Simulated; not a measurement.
# NiBi: pressure against volume

NiBi, Cmcm, a = 3.752 Å, b = 10.139 Å, c = 4.050 Å. The structure is a COD entry; whether it is the stable form wasn't checked. The program: PBE, PAW, 420 eV, Γ-centred 12×12×10 mesh on 4 atoms, Gaussian smearing 0.10 eV; no spin polarisation. Shape and atoms are relaxed at each volume; pressure is positive in compression.

| V (Å³/atom) | P (GPa) |
| --- | --- |
| 17.525 | ? |
| 18.103 | 6.42 |
| 18.681 | 2.91 |
| 19.259 | 0.01 |
| 19.836 | -2.36 |
| 20.414 | -4.25 |

Question: Take V0 = 19.259 Å³/atom, count pressures from its P0 = 0.01 GPa, fit the third-order Birch–Murnaghan form to the other rows, and predict the missing pressure.

Answer: With the Eulerian strain f = ½[(V0/V)^(2/3) − 1] and y = (P − P0)/[3f(1 + 2f)^(5/2)], the form is the line y = B0 + 1.5 B0 (B0′ − 4) f. Rows (f, y): 0.02107, 91.5; 0.01026, 89.6; -0.00974, 85.2; -0.01904, 82.2. Means f = 0.0006375, y = 87.125; Σ(Δf)² = 0.001005, ΣΔfΔy = 0.2301; the slope is their ratio. y = 86.98 + 229.0 f GPa, so B0 = 87.0 GPa and B0′ = 4 + 2 × (229.0)/(3 × 86.98) = 5.76. At V = 17.525, f = 0.03246, y = 94.41 and P = 10.77 GPa. The run gave 10.65 GPa, so the fit is 0.12 GPa too high, a small miss on the scale of the series. The form still works here, 25 % of the fitted range beyond its end.

Spin polarisation was left out, and a magnetic state may lie lower. Spin–orbit coupling is left out, which can shift energies with elements as heavy as these.

Cost: 6 runs of about 20 core-minutes in all, on Arm Neoverse V2 (shared hosts).